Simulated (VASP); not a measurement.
# MgSe: G0W0 in imaginary time on PBE

MgSe, Fm-3m (no. 225), 2 atoms in the cell. PBE, GW; PAW potentials Se_GW, Mg_GW (PBE set).

GW scheme: G0W0 low-scaling; Iterations: 1; Orbital cutoff (eV): 300; Response cutoff (eV): 100; Empty bands, in units of the plane waves under the response cutoff: 1; Frequency points: 12.

## Input

INCAR.step1:
```
PREC = Accurate ; ENCUT = 300
ISMEAR = 0 ; SIGMA = 0.05
LASPH = True ; LREAL = False
GGA = PE ; ALGO = Normal
EDIFF = 1E-8 ; NELM = 150
LWAVE = True ; LCHARG = False
```

INCAR.step2, as INCAR.step1 but for:
```
- ALGO = Normal
- NELM = 150
+ ALGO = Exact
+ NELM = 1
+ ISTART = 1
+ NBANDS = 92
+ LOPTICS = True
```

INCAR.step3:
```
PREC = Accurate ; ENCUT = 300
ISMEAR = 0 ; SIGMA = 0.05
LASPH = True ; LREAL = False
GGA = PE ; ALGO = G0W0R
NBANDS = 92 ; NBANDSGW = 8
ENCUTGW = 100 ; NOMEGA = 12
PRECFOCK = Fast ; ISTART = 1
LWAVE = False ; LCHARG = False
MAXMEM = 1800 ; LFOCKSTD = True
```

KPOINTS:
```
k-points
0
Gamma
  2 2 2
```

POSCAR:
```
MgSe
1.0
    0.0000000000      2.7255000000      2.7255000000
    2.7255000000      0.0000000000      2.7255000000
    2.7255000000      2.7255000000      0.0000000000
Se Mg
1 1
Direct
    0.5000000000      0.5000000000      0.5000000000
    0.0000000000      0.0000000000      0.0000000000
```

Commands (each step's output is kept before the next begins):
```
cat potpaw_PBE.64/Se_GW/POTCAR potpaw_PBE.64/Mg_GW/POTCAR > POTCAR
cp INCAR.step1 INCAR
mpirun -np 4 vasp_std > vasp.out
cp INCAR.step2 INCAR
mpirun -np 4 vasp_std > vasp.out
cp INCAR.step3 INCAR
mpirun -np 4 vasp_std > vasp.out
```

## Result

- Quasiparticle gap on the mesh (eV): 2.43
- Gap of the starting point on the mesh (eV): 1.45
- Quasiparticle gap at the zone centre (eV): 3.66
- Starting gap at the zone centre (eV): 2.44
- Correction of the gap between the band edges on the mesh (eV): 0.98
- Shift of the valence top (eV): -0.70
- Shift of the conduction bottom (eV): 0.28
- Z of the valence top at the zone centre: 0.77

Levels near the gap:

| k point | band | start (eV) | quasiparticle (eV) |
|---|---|---|---|
| 0 0 0 | 1 | -9.30 | -10.06 |
| 0 0 0 | 2 | 3.61 | 2.91 |
| 0 0 0 | 3 | 3.61 | 2.91 |
| 0 0 0 | 4 | 3.61 | 2.91 |
| 0 0 0 | 5 | 6.05 | 6.57 |
| 0 0 0 | 6 | 10.77 | 10.89 |
| 0 0 0 | 7 | 10.77 | 10.89 |
| 0 0 0 | 8 | 10.77 | 10.89 |
| 0.5 0.5 0 | 1 | -7.77 | -8.32 |
| 0.5 0.5 0 | 2 | -0.79 | -1.80 |
| 0.5 0.5 0 | 3 | 1.75 | 0.89 |
| 0.5 0.5 0 | 4 | 1.75 | 0.89 |
| 0.5 0.5 0 | 5 | 5.06 | 5.34 |
| 0.5 0.5 0 | 6 | 7.35 | 7.29 |
| 0.5 0.5 0 | 7 | 15.36 | 15.67 |
| 0.5 0.5 0 | 8 | 15.56 | 15.90 |

Limits: the gaps are those between levels on the mesh, so a band edge that lies off it isn't seen.

VASP 6.6.1 took 16 s on 4 cores (AMD EPYC 9R45 (Zen 5)), a shared host.
